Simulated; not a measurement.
Runs of the program on CuO (Tenorite). Symmetry: C2/c, No. 15, monoclinic system. The conventional cell has a = 4.684 Å, b = 3.423 Å, c = 5.129 Å, α = 90.00°, β = 99.54°, γ = 90.00°. Cu (site symmetry -1) has 4 O at 1.95 to 1.96 Å as nearest neighbours. O (site symmetry 2) has 4 Cu at 1.95 to 1.96 Å as nearest neighbours.

```tsv
task	level	potentials or basis	U	cell	k mesh	cutoff (eV)	points for each segment of the path	hubbard projectors	double counting	mesh quality	gap on the mesh (eV)	pressure (GPa)	V0 of scaled cells (Å³/atom)	B0 (GPa)	largest force (eV/Å)
equation of state	PBEsol+D4	built-in PAW	-	as given	10 × 10 × 5	420	-	-	-	not flagged	-	-	9.84	194	-
relaxation of cell and atoms	r2SCAN+D4	built-in PAW	-	relaxed	10 × 10 × 5	500	-	-	-	not flagged	none	0.0	-	-	-
band structure	PBE+U	built-in PAW	Cu d U = 4.5 eV	as given	10 × 10 × 5	420	14	ortho-atomic (the default)	fll (the default)	not flagged	none	7.9	-	-	(b)
band structure	PBE	built-in PAW polarizable	-	as given	10 × 10 × 5	420	14	-	-	not flagged	none	5.7	-	-	0.26
equation of state	SVWN5	built-in PAW	-	as given	10 × 10 × 5	420	-	-	-	not flagged	-	-	9.61	(a)	-
equation of state	PBE	SSSP efficiency PAW	-	as given	10 × 10 × 5	1225	-	-	-	not flagged	-	-	10.48	162	-
single point	PBE	built-in PAW	-	as given	6 × 6 × 3	420	-	-	-	coarse	none	5.8	-	-	0.26
```

Alike in all rows: no spin polarisation; smearing fermi-dirac 0.05 eV.

Q: Estimate the missing entries.

A: (a) 209; (b) 0.15.

Caveats: some runs use coarse meshes; the run has no spin polarisation; the cell was scaled at fixed shape and fractional positions, which overstates the stiffness of a crystal with free parameters, most of all of layers and chains (some runs); semilocal functionals often make such compounds metallic where correlation or magnetic order opens a gap, which also shifts bond lengths (some runs); the plane-wave basis is chosen anew once the cell has moved, so the energies of steps on either side of that aren't comparable (some runs); pairwise dispersion overbinds metals, which lowers pressure and volume (some runs); the PAW data sets come from PBE, with cores solved anew for the run's functional, which leaves a small shift of forces and pressure (some runs); U without spin polarisation on a metal has little footing (some runs).

A gap of «none» marks a metal or a gap under the smearing width.

Wall time of the runs with 4 atoms in the input: PBE single point, 1.1 s; PBE band structure, 8.7 s; PBE+U band structure, 11 s; SVWN5 equation of state, 35 s; PBEsol+D4 equation of state, 37 s; PBE equation of state, 1.8 min; r2SCAN+D4 cell relaxation, 2.9 min. They ran on 2 threads of Arm Neoverse V1. Launch command of the longest: `dft run input.yaml --threads 2 --pin off --max-ram 5120MiB --backend cpu --events-out ev --progress --plain --runs-dir out`. The times give a sense of scale, and aren't a controlled comparison. The hosts were shared with other jobs. The program was a development build.
